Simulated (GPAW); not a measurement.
Fe in GPAW: the effect of target pressure

Crystal: Fe.

```
Fe
1.0
    -1.44300    1.44300    1.44300
     1.44300   -1.44300    1.44300
     1.44300    1.44300   -1.44300
Fe
1
Direct
  0.00000 0.00000 0.00000
```

Alike in all runs:

| Item | Value |
| --- | --- |
| Program | GPAW 26.7.0 |
| Task | relaxation of cell and atoms |
| Functional | PBEsol |
| Potentials or basis | PAW data sets generated in the run's folder for this functional |
| Cutoff | 600 eV |
| Basis | pw |
| k mesh | 13 × 13 × 13 |
| Occupations | fermi-dirac, width 0.05 eV |
| Spin | collinear spin, ferromagnetic start |
| Starting moments | [3.0] μB |

Each run relaxes the cell or the atoms first.

| target pressure | target pressure | relaxed volume (Å³/atom) | moment (μB) |
| --- | --- | --- | --- |
| 0 GPa | - | 10.95 | 2.07 |
| 2 GPa | 2 GPa | 10.85 | 2.06 |
| 5 GPa | 5 GPa | 10.72 | 2.04 |
| 10 GPa | 10 GPa | 10.51 | 2.01 |
| 20 GPa | 20 GPa | ? | ? |
| 30 GPa | 30 GPa | 9.89 | 1.97 |

Problem. What does the run with target pressure 20 GPa give?

Solution. Relaxed volume 10.18 Å³/atom; moment 1.99 μB.

Worked out: In Murnaghan's law V^(-B') rises as a straight line in P. The other rows fit best with B' = 5.5, V0 = 10.95 Å³/atom and B0 = 220 GPa, which gives 10.17 Å³/atom at 20 GPa, against the run's 10.18. A parabola through the other rows of the moment, of slope -0.00208 μB per GPa there, gives 1.98 μB, against the run's 1.99.

Caveats: each step starts from the last one's moments, so a moment once lost doesn't come back; the real-space grid changes only in steps as the cell moves; the volume moved by over 15 % at a fixed basis, so the end points are rough (some runs).

Runs at the PBE level aren't shown here.

Time and hardware: 6 timed runs behind this (PBEsol cell relaxation) needed 80 to 92 s of wall time each (median 82 s), on one thread of Arm Neoverse V1. The hosts were shared with other jobs.
